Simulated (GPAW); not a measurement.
# ZnSnSb2 in GPAW: convergence with convergence criteria

Input of the first run (convergence criteria density=0.001 energy=0.01 eigenstates=0.0001); the others differ in this setting and in those tied to it:

File run.py:

```python
from ase.dft.bandgap import bandgap
from ase.io import read, write
from ase.units import GPa
from gpaw import GPAW, PW

atoms = read('ZnSnSb2.xyz')

calc = GPAW(mode=PW(600),
            xc='LDA',
            kpts={'size': (4, 4, 3), 'gamma': True},
            occupations={'name': 'fermi-dirac', 'width': 0.05},
            nbands=43,
            convergence={'density': 0.001, 'energy': 0.01, 'eigenstates': 0.0001},
            maxiter=100,
            txt='gpaw.txt')
atoms.calc = calc
energy = atoms.get_potential_energy()
forces = atoms.get_forces()
stress = atoms.get_stress()
calc.write('gs.gpw')
write('result.traj', atoms)
print(f'Energy: {energy:.6f} eV')
print('Forces (eV/A):')
print(forces.round(4))
print('Stress (GPa):', (stress / GPa).round(3))
print('Fermi level:', round(calc.get_fermi_level(), 4), 'eV')
print(f'Gap: {bandgap(calc)[0]:.4f} eV, direct: {bandgap(calc, direct=True)[0]:.4f} eV')
```

The input ZnSnSb2.xyz:

```xyz
4
Lattice="4.4856440300 0.0000000000 0.0000000000 0.0000000000 4.4856440300 0.0000000000 0.0000000000 0.0000000000 6.2755422500" Properties=species:S:1:pos:R:3 pbc="T T T"
Sb     2.2428220150      0.0000000000      4.8798401912
Sb     0.0000000000      2.2428220150      1.3957020588
Sn     2.2428220150      2.2428220150      3.1377711250
Zn     0.0000000000      0.0000000000      0.0000000000
```

Potentials or basis: the program's PAW data sets (release 1.2.1) made for this functional, pw.

Command:

```bash
$ OMP_NUM_THREADS=1 python run.py
```

The cell comes from a database or a generator and needn't be the stable form of this composition.

Hardware: 1 thread of Arm Neoverse V1 (shared host).

| convergence criteria | energy less the tightest run, at zero smearing (meV/atom) | largest force (eV/Å) | SCF cycles | CPU time (s) | peak memory (GiB) |
| --- | --- | --- | --- | --- | --- |
| density=0.001 energy=0.01 eigenstates=0.0001 | 0.00 | 0.095 | 8 | 35 | 0.23 |
| default | 0.00 | 0.090 | 10 | 45 | 0.23 |
| density=1e-05 energy=1e-05 | 0.00 | 0.090 | 11 | 49 | 0.23 |
| density=1e-05 forces=0.0001 | 0.00 | 0.090 | 13 | 53 | 0.23 |
| density=1e-06 energy=1e-06 eigenstates=1e-10 | 0.00 | 0.090 | 13 | 57 | 0.23 |

Against the tightest run, the energy stays within 1 meV/atom from density=0.001 energy=0.01 eigenstates=0.0001 on; the largest force stays within 0.005 eV/Å from density=0.001 energy=0.01 eigenstates=0.0001 on. The tightest run that finished is the yardstick and may itself not be fully converged.

Caveat, for the tightest run too: the k mesh is coarse. The run has no spin-orbit coupling, so splittings on Sb are missing.
